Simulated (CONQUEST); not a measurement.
# LiCl under changes of volume

One of the cells (16.871 Å³/atom); the others are scaled copies at fixed shape and fractional positions:

```xyz
4
Lattice="3.6271 0.0000 0.0000 0.0000 3.6271 0.0000 0.0000 0.0000 5.1295" Properties=species:S:1:pos:R:3 pbc="T T T"
Cl    0.0000    0.0000    2.5648
Cl    1.8136    1.8136    0.0000
Li    0.0000    0.0000    0.0000
Li    1.8136    1.8136    2.5648
```

* Program: CONQUEST 1.3
* Functional: PBE
* Potentials or basis: PseudoDojo NC PBE, DZP, grid of 36 × 36 × 48 points
* k mesh: 7 × 7 × 5
* Occupations: fermi-dirac, width 0.05 eV
* Spin: no spin polarisation

```csv
volume (Å³/atom),energy over the lowest point (meV/atom),pressure (GPa),gap on the mesh (eV)
15.859,?,?,?
16.196,7.34,2.3,6.72
16.534,3.42,1.5,6.60
16.871,1.00,0.8,6.48
17.209,0.00,0.1,6.37
17.546,0.44,-0.6,6.26
17.883,2.17,-1.0,6.16
```

Question: What does the run at 15.859 Å³/atom give?

Answer: Energy over the lowest point 13.03 meV/atom; pressure 3.1 GPa; gap on the mesh 6.85 eV.

Worked out: A Birch-Murnaghan fit of order 3 (a polynomial in V^(-2/3)) to the other rows has its minimum at 17.28 Å³/atom with B0 = V·E''(V) = 34 GPa (rough, since the energies scatter). It gives 12.79 meV/atom at 15.859 Å³/atom, against the run's 13.03, and -dE/dV = 3.0 GPa, against 3.1. A straight line through the other rows of the gap, of slope -5.67 eV per unit of ln V, extrapolates to 6.84 eV, against the run's 6.85.

Energies are extrapolated to zero smearing.

Caveats: an odd mesh through Γ misses points on the zone boundary, where band edges often lie; the basis of atomic orbitals isn't converged, which shifts pressures, moduli and gaps; the run breaks the cell's symmetry a little (some runs).

Run times: 7 timed runs behind this (PBE equation of state) took 41 to 46 s of wall time each (median 44 s), on one thread of Intel Xeon at 2.6 GHz (Ice Lake). Launch command: `Conquest`. The hosts were shared with other jobs, which can slow a run.
